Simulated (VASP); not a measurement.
Al2O3, 10 atoms in the cell. Symmetry: R-3, No. 148, trigonal system. Conventional cell: a = 4.798 Å, b = 4.798 Å, c = 13.388 Å, α = 90.00°, β = 90.00°, γ = 120.00°. Around Al (site symmetry 3) lie 6 O at 1.83 to 2.00 Å. Al (site symmetry -3) has 6 O at 1.92 Å as nearest neighbours. Around Al (site symmetry -3) lie 6 O at 1.91 Å. O (site symmetry 1) has 4 Al at 1.83 to 2.00 Å as nearest neighbours. Measurements of this composition are mostly on another form, of space group No. 167.

- Program: VASP 6.6.1
- Task: relaxation of cell and atoms
- Functional: PBEsol
- Dispersion: rVV10
- Potentials or basis: VASP PAW PBE potentials, release 64 (Al, O)
- Cutoff: 600 eV
- k mesh: 7 × 7 × 7
- Occupations: fermi-dirac, width 0.05 eV
- Spin: no spin polarisation
- Further INCAR settings: ALGO = Normal; EDIFF = 1e-06; IBRION = 2; EDIFFG = -0.01; NSW = 40; ISIF = 3

Potentials or basis: VASP PAW PBE potentials, release 64 (Al, O).

Command:

```console
$ cat potpaw_PBE.64/Al/POTCAR potpaw_PBE.64/O/POTCAR > POTCAR
$ mpirun -np 1 vasp_std > vasp.out
```

Hardware: 1 thread of AMD EPYC 9R45 96-Core Processor (Zen 5), with other jobs on the host.

Task: Estimate the wall time of this run.

Result: Wall time 11 min on 1 thread of AMD EPYC 9R45 96-Core Processor (Zen 5) (shared host), peak memory 0.58 GiB. Counts: scf iterations 42, k points 60, ion steps 6.
